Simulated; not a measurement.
Runs of the program on Zn. It takes space group Im-3m (No. 229, cubic). The conventional cell has a = 3.138 Å, b = 3.138 Å, c = 3.138 Å, α = 90.00°, β = 90.00°, γ = 90.00°. Zn (site symmetry m-3m) has 8 Zn at 2.72 Å as nearest neighbours. This isn't the form of Zn at room conditions, which is hcp.

```tsv
task	level	cell	cutoff (eV)	points for each segment of the path	gap on the mesh (eV)	pressure (GPa)	relaxed volume (Å³/atom)
single point	B3LYP	as given	420	-	none	4.0	-
single point	r2SCAN50	as given	500	-	none	(a)	-
relaxation of cell and atoms	B3LYP	relaxed	420	-	none	0.0	16.38
single point	r2SCANh	as given	500	-	none	(b)	-
single point	PBE0	as given	420	-	none	(c)	-
relaxation of cell and atoms	HSEsol	relaxed	420	-	none	0.0	14.80
relaxation of cell and atoms	HF	relaxed	420	-	none	0.0	18.35
band structure	HSE06	as given	420	4	none	0.3	-
```

Alike in all rows: potentials or basis built-in PAW; no spin polarisation; k mesh 6 × 6 × 6; smearing fermi-dirac 0.05 eV; the mesh is coarse, so values aren't converged.

**Question.** Fill in the values left out.

**Answer.** (a) -1.5; (b) -3.6; (c) -0.1.

Caveats: all runs use coarse meshes; the PAW data sets come from PBE, with cores solved anew for the run's functional, which leaves a small shift of forces and pressure; the thresholds are loose for stress (some runs); the plane-wave basis is chosen anew once the cell has moved, so the energies of steps on either side of that aren't comparable (some runs); the volume moved by over 15 % (some runs).

A gap of «none» marks a metal or a gap under the smearing width.

Cost: 8 timed runs behind this needed 5.6 to 50 s of wall time each (median 16 s), on 2 threads of AMD EPYC 7R13 (Zen 3) or Intel Xeon Platinum 8223CL (Skylake/Cascade Lake), plus one NVIDIA H100 GPU for 6 of the runs. Of these: B3LYP single point, 5.6 s on one NVIDIA H100 GPU, with 2 threads; HF cell relaxation, 50 s on 2 threads. Each time covers all that its run computed. The hosts were shared, and the program was a development build.
